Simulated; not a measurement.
# One structure, 3 elements: TiS3, ZrS3, HfS3

Plane-wave DFT with scalar-relativistic PAW potentials, cutoff 420 eV, Γ-centred meshes chosen by cell and gap, Gaussian smearing with energies taken to zero width. Every cell was relaxed (cell and atoms) in a run of its own, within the symmetry of its start. Functional: PBEsol.

All members share space group P2_1/m and the same sites; only the element on one set of sites changes (Ti, Zr, Hf). Members needn't be the stable form of their composition. Energies over the elements, where given, are against the elements' standard states in the same functional (H₂, N₂, O₂ and halogens uncorrected, Hg as a solid). The first member:

Space group P2_1/m (No. 11). a = 4.901 Å, b = 3.366 Å, c = 8.859 Å, α = 90.00°, β = 97.09°, γ = 90.00°
| atom | site | symmetry | x | y | z |
| --- | --- | --- | --- | --- | --- |
| Ti | 2e | m | 0.2837 | 0.7500 | 0.6516 |
| S | 2e | m | 0.8869 | 0.7500 | 0.1794 |
| S | 2e | m | 0.2386 | 0.2500 | 0.4496 |
| S | 2e | m | 0.5311 | 0.2500 | 0.8196 |

```csv
compound,V (Å³/atom),a (Å),b (Å),c (Å),gap on mesh (eV),energy over elements (eV/atom)
TiS3,18.13,4.901,3.366,8.859,0.14,-1.069
HfS3,20.25,5.039,3.568,9.079,0.89,-1.255
```

Q: Predict the member with Zr.

A: V (Å³/atom) 20.63, a (Å) 5.080, b (Å) 3.602, c (Å) 9.090, gap on mesh (eV) 0.93, energy over elements (eV/atom) -1.295. Interpolating linearly in period between Ti and Hf would give 19.19 Å³/atom (7.0 % too small) and a gap of 0.51 eV, with -1.162 eV/atom over the elements. Over the whole series the volume has no steady trend down the group (least for Ti); the gap has no steady trend; binding against the elements is strongest for Zr. Hf is no larger than Zr here (20.25 against 20.63 Å³/atom), as one expects from the lanthanide contraction and relativistic shrinking of 6s.

Spin-orbit coupling is left out, which matters for the bands of heavy elements. Each cell of HfS3, TiS3, ZrS3 holds layers, and where no dispersion correction was added their binding is poorly described.

Timing: 7 timed runs behind this (inputs of 2 to 32 atoms) took 1.2 s to 1.8 min of wall time each (median 17 s), on 1 to 8 threads of various Arm Neoverse and Intel Xeon processors (where recorded). Launch command of the longest: `dft run input.yaml --threads 2 --pin off --max-ram 5120MiB --backend cpu --events-out ev --progress --plain --runs-dir out`. Some hosts were shared, and the program was a development build.
